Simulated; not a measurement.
## A series in volume scale on TePb

All results are calculated. Free energy against uniform scaling of the volume at fixed shape and fractions; periodic cell, basis, potentials, k mesh and filling as listed.

The cell before it is scaled or strained (space group Pnma, No. 62):
```
CELL_PARAMETERS angstrom
7.97170 0.00000 0.00000
0.00000 4.57060 0.00000
0.00000 0.00000 7.91500
ATOMIC_POSITIONS crystal
Te 0.24891 0.75000 0.08338
Te 0.74891 0.75000 0.41662
Te 0.25109 0.25000 0.58338
Te 0.75109 0.25000 0.91662
Pb 0.00153 0.75000 0.74874
Pb 0.50153 0.75000 0.75126
Pb 0.49847 0.25000 0.24874
Pb 0.99847 0.25000 0.25126
```

Settings of every row: functional r2SCAN; dispersion none; potentials PAW; wave cutoff 600 eV; density cutoff 2400 eV; k mesh 3x5x3; k shift 0x0x0; occupations fixed; smearing width 0 eV; spin none.

Limits: coarse k mesh, up to 40 meV an atom off; no spin-orbit coupling, which can matter with elements this heavy; the cell comes from a prototype or a list of computed structures and needn't be the stable phase.

```csv
row,volume scale,V (Å³/atom),energy above lowest point (meV/atom)
1,0.88,31.723,60.8
2,0.92,33.164,20.2
3,0.96,34.606,?
4,1,36.048,0
5,1.04,37.49,12.6
6,1.08,38.932,36.3
7,1.12,40.374,69
```

Question: what energy above lowest point should row 3 give?

Worked fit of energy above lowest point. Take u = (V_r/V)^(2/3) − 1 with V_r = 36.769 Å³ an atom, which is twice the finite (Eulerian) strain; such expansions in the strain, on which the Birch-Murnaghan equation of state is built, carry the rest volume and the bulk modulus. The shown rows have u = 0.10341, 0.07121, 0.01329, -0.01286, -0.03739, -0.06045. Least squares give energy above lowest point = 4.74 − 485.05 × u + 9697.5 × u² + 2277 × u³ meV/atom; a parabola predicts inner rows, each left out in turn, worse (root mean square 0.4 against 0.028 meV/atom). All shown rows lie on it to the printed digit. Its lowest point lies at u = 0.0248, or V = 35.44 Å³ an atom, and the curvature there gives the bulk modulus at fixed shape and fractions, B = (4/9)(1 + u)² E″(u)/V = 41.6 GPa. Letting shape and atoms relax would as a rule lower it, by much in layered, chain or molecular crystals. The withheld row has u = 0.04125, so the fit gives 4.74 − 485.05 × (0.04125) + 9697.5 × (0.04125)² + 2277 × (0.04125)³ = 1.4 meV/atom.

The calculation gave 1.4 meV/atom. The fit meets it to the printed digit.

Timing: 7 timed runs behind this (inputs of 8 atoms) took 24 to 38 s of wall time each (median 31 s), on one thread of Arm Neoverse V1. The hosts were shared, and the program was a development build.
